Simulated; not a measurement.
# Hf: response to strain

Aim: deform Hf (z strained by -4 % at fixed volume) and compute stress, forces and field gradients with LAPW, PAW and all-electron datasets made for the crystal.

Computed with an electronic-structure code (DFT PBE, scalar-relativistic, unless a step's input says otherwise).

5 further runs of the same task are left out: 4 that didn't finish, 1 set aside as unsound or not needed.

## 1. Starting point

The structure is hexagonal, space group P6_3/mmc (No. 194). Conventional cell: a = 3.205 Å, b = 3.205 Å, c = 5.064 Å, α = 90.00°, β = 90.00°, γ = 120.00°. Hf (site symmetry -6m2) is surrounded by 12 Hf at 3.14 to 3.21 Å.

Structure file:

```
CELL_PARAMETERS angstrom
3.20528 0.00000 0.00000
-1.60264 2.77585 0.00000
0.00000 0.00000 5.06446
ATOMIC_POSITIONS crystal
Hf 0.33333 0.66667 0.25000
Hf 0.66667 0.33333 0.75000
```

Atoms are numbered in the order of the input: Hf1, Hf2.

## 2. After the deformation

Space group P6_3/mmc before, P6_3/mmc after.

## 3. Full-potential LAPW

Input file input.yaml:

```yaml
crystal:
  lattice:
    - [3.27137468, 0.0, 0.0]
    - [-1.63568734, 2.8330935782, 0.0]
    - [0.0, 0.0, 4.8618862374]
  atoms:
    - { symbol: Hf, position: [0.3333333333, 0.6666666667, 0.25] }
    - { symbol: Hf, position: [0.6666666667, 0.3333333333, 0.75] }
kpoints:
  mp_grid: { grid: [14, 14, 8] }
scf:
  occupations: { method: fermi_dirac, width: 0.05 }
hamiltonian:
  xc: pbe
  pseudopotentials: { kind: all_electron, lapw: { basis_error: 0.00025 } }
output:
  forces: true
  stress: true
  eigenvalues: true
```

Run with:

```console
$ dft run input.yaml --threads 1 --pin off --max-ram 2048MiB --backend cpu --events-out ev --progress --plain --runs-dir out
```

## 4. PAW on the default files

input.yaml, as its differences from that of step 3:

```diff
@@ -14,3 +14,3 @@
   xc: pbe
-  pseudopotentials: { kind: all_electron, lapw: { basis_error: 0.00025 } }
+  pseudopotentials: { kind: paw }
 output:
@@ -19 +19,2 @@
   eigenvalues: true
+  efg: { contact_densities: true }
```

## 5. All-electron PAW on datasets made for the crystal

input.yaml, as its differences from that of step 4:

```diff
@@ -14,3 +14,3 @@
   xc: pbe
-  pseudopotentials: { kind: paw }
+  pseudopotentials: { kind: all_electron, datasets: crystal }
 output:
```

(Steps that only read results are left out.)

Before running it: what results should come out? Wanted: pressure; largest shear or deviatoric stress.

**Answer**, as computed:

```
                                 quantity                                           value
                                 pressure  LAPW 0.40, PAW 0.38, crystal datasets 0.40 GPa
largest shear or deviatoric stress (LAPW)                                        5.21 GPa
```

In words: The largest part of the stress beyond the pressure is 5.21 GPa in size, in the zz component; the atoms are carried along and not relaxed. No run of the undeformed cell stands beside it, so the pressure holds what the given cell had before the change. PAW: stress within 0.02 GPa of LAPW. Crystal datasets: stress within 0.01 GPa of LAPW. Spin-orbit coupling is left out, though the cell holds Hf; in elements this heavy it can shift bands and gaps by tenths of an eV.

**Sources of the measured values.**

The Raman-active E2g phonon at Γ lies at 85 cm⁻¹ at room temperature and atmospheric pressure, measured on a plate cut from a single crystal of 99.8% purity [1]. The source finds it close to the TO mode energy from neutron scattering [1].

For metallic hafnium, XPS with Al Kα radiation places the 4f7/2 level at 14.35 ± 0.05 eV, referenced to Ag 3d5/2 at 368.27 eV; the same paper quotes an earlier 14.31 eV [4]. A Hf(0001) substrate beneath a HfTe₅ film, measured with synchrotron light, gives 14.29 eV for 4f7/2 and 15.96 eV for 4f5/2 [3], a splitting of 1.67 eV. A calculation without spin-orbit coupling yields a single 4f level, to be compared with the weighted mean of this doublet, about 0.7 eV deeper than 4f7/2.

The superconducting transition temperature at atmospheric pressure is 0.128 K, quoted from earlier work [1]. In evaporated films on silicon, resistance appears on heating at 87 mK (60 nm) and 140 mK (97 nm) for a 99.95% source, and at 111 mK (100 nm) for a 99.9% source [2]. A 100 nm film on sapphire from the latter source gives 125 mK, and a 115 nm film on silicon has a critical temperature of 166.5 mK [2].

Two earlier X-ray diffraction experiments put the onset of the α to ω transition on compression at 45.8 GPa and, at room temperature, above 50.6 GPa [1]. Nonhydrostatic stress has been proposed as affecting the lower value [1]. Both show wide hysteresis [1], so neither onset is an equilibrium pressure.

The room-temperature resistivities, 6.7 × 10⁻⁷ Ω m for the 60 nm film and 6.9 × 10⁻⁷ Ω m for the 115 nm film [2], are doubtful as values for hafnium itself, being about twice the usual bulk figure. The normal-state resistivity of the thicker film at 20 mK is still about half its room-temperature value [2], a sign of strong defect or impurity scattering.

Sources

[1] "Phonon mode softening and elastic properties of hafnium under pressure" (2018, arXiv:1802.07531)
[2] "Investigation of Hafnium Thin Films for Design of TES Microcalorimeters" (2023, doi:10.3390/ma17010222)
[3] "Spontaneous Formation of a Superconductor-Topological Insulator-Normal Metal Layered Heterostructure" (2020, arXiv:2004.02742)
[4] "Hafnium silicide formation on Si(001)" (2002, arXiv:cond-mat/0202360)

Cost: 3 timed runs behind this (inputs of 2 atoms) took 8.8 to 60 s of wall time each, on one thread (processor not recorded). The program was a development build.
